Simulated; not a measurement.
# Random displacements in CaF2

Method: DFT PBEsol, scalar-relativistic, plane waves, PAW. Settings: plane waves to 420 eV, k-mesh 4×4×4 (Γ-centred), Gaussian smearing 0.05 eV. No spin polarisation. Energies are free energies at this smearing, counted from the undisturbed cell; pressure is positive in compression.

Reference structure (relaxed at this level):

```
Ca F
1.0
     5.42076    0.00000    0.00000
     0.00000   -5.42076    0.00000
     0.00000    0.00000   -5.42076
Ca F
4 8
Direct
  0.00000 0.00000 0.00000
  0.50000 0.50000 0.00000
  0.50000 0.00000 0.50000
  0.00000 0.50000 0.50000
  0.25000 0.25000 0.25000
  0.75000 0.75000 0.25000
  0.75000 0.25000 0.75000
  0.25000 0.75000 0.75000
  0.75000 0.75000 0.75000
  0.25000 0.25000 0.75000
  0.25000 0.75000 0.25000
  0.75000 0.25000 0.25000
```

The atoms are displaced (Å, in the unstrained cell):

```
atom ux uy uz
 Ca1   0.002   0.003   0.028
 Ca2  -0.011  -0.021  -0.005
 Ca3   0.011   0.011   0.038
 Ca4   0.028   0.001  -0.039
  F5  -0.024  -0.005  -0.037
  F6   0.010   0.003  -0.036
  F7  -0.036   0.004   0.032
  F8  -0.015   0.010   0.012
  F9   0.031   0.015   0.013
 F10  -0.050  -0.027   0.029
 F11   0.046  -0.003  -0.031
 F12   0.009   0.007  -0.004
```

Strain (Voigt, engineering shear): (-0.0928, -0.0194, -0.0063, -0.0433, -0.0733, 0.0395).

Problem. What are the energy change, the stress and the forces?

Solution. ΔE = 117.8 meV/atom; stress (xx, yy, zz, yz, xz, xy; compression positive) (23.50, 13.05, 11.20, 3.35, 4.65, -1.54) GPa; gap on the mesh 7.36 eV.
| atom | Fx (eV/Å) | Fy | Fz |
| --- | --- | --- | --- |
| Ca1 | -0.08 | -0.17 | -0.33 |
| Ca2 | 0.10 | 0.34 | 0.03 |
| Ca3 | -0.14 | -0.35 | -0.47 |
| Ca4 | -0.26 | 0.16 | 0.47 |
| F5 | 0.45 | 0.48 | 0.33 |
| F6 | 0.50 | 0.47 | 0.27 |
| F7 | 0.08 | 0.41 | -0.45 |
| F8 | 0.63 | 0.13 | -0.40 |
| F9 | -0.60 | -0.54 | -0.14 |
| F10 | 0.16 | -0.14 | -0.16 |
| F11 | -0.60 | -0.33 | 0.45 |
| F12 | -0.24 | -0.47 | 0.39 |

Cost: 1 run of about 0.12 core-minutes, on AMD EPYC 9R45 (Zen 5) (shared hosts).